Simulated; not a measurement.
## ZnSnO3: single point with HSE06

Crystal: ZnSnO3.

```
CELL_PARAMETERS angstrom
2.67545 1.54467 4.74148
-2.67545 1.54467 4.74148
0.00000 -3.08934 4.74148
ATOMIC_POSITIONS crystal
Sn 0.50184 0.50184 0.50184
Sn 0.00184 0.00184 0.00184
Zn 0.78407 0.78407 0.78407
Zn 0.28407 0.28407 0.28407
O 0.39277 0.10711 0.71281
O 0.71281 0.39277 0.10711
O 0.10711 0.71281 0.39277
O 0.21281 0.60711 0.89277
O 0.60711 0.89277 0.21281
O 0.89277 0.21281 0.60711
```

The cell comes from a database or a generator and needn't be the stable form of this composition.

| Property | Result |
| --- | --- |
| Program | unnamed code |
| Task | single point |
| Functional | HSE06 |
| Potentials or basis | built-in PAW |
| Cutoff | 420 eV (not typed: the program's choice for these potentials) |
| k mesh | 4 × 4 × 4 |
| Occupations | fermi-dirac, width 0.05 eV |
| Spin | no spin polarisation |

```yaml
Pressure: -8.8 GPa
Largest_force: 0.221 eV/Å
Band_gap_on_the_k_mesh: 2.73 eV, direct
```

Forces in eV/Å, atoms in the order of the input:
```
Sn   0.000  0.000 -0.108
Sn   0.000  0.000 -0.108
Zn   0.000  0.000 -0.002
Zn   0.000  0.000 -0.002
O   -0.183 -0.119  0.036
O    0.194 -0.099  0.036
O   -0.011  0.218  0.036
O    0.011  0.218  0.036
O    0.183 -0.119  0.036
O   -0.194 -0.099  0.036
```

Stress tensor (GPa, compression positive):
```
-9.35  0.00  0.00
 0.00 -9.35  0.00
 0.00  0.00 -7.77
```

Levels at points of the mesh, in eV from the valence-band top:
```
              k point  band 40  band 41  band 42  band 43  band 44  band 45  band 46  band 47  band 48  band 49
   (0.00, 0.00, 0.00)    -0.49    -0.49    -0.40     0.00     0.00     2.73     7.47     8.04     9.54    10.17
  (0.00, 0.00, -0.50)    -1.08    -0.72    -0.72    -0.19    -0.19     6.14     6.14     8.20     8.20    10.44
 (0.00, -0.50, -0.50)    -1.06    -0.68    -0.66    -0.19    -0.13     6.27     7.64     7.99     9.14     9.38
(-0.50, -0.50, -0.50)    -1.40    -0.23    -0.23    -0.23    -0.23     5.93     5.93     9.01     9.01    10.52
```

It took 39 s on 1 × NVIDIA H100 80GB HBM3 with 2 threads of AMD EPYC 7R13 Processor (Zen 3) (shared host), peak memory 3 GiB.

Caveat: the pressure holds a Pulay correction of +0.7 GPa for the finite cutoff; spin-orbit coupling is left out, which moves the levels of the heavy elements; the PAW data sets come from PBE, with cores solved anew for the run's functional, which leaves a small shift of forces and pressure; the thresholds are loose for stress.
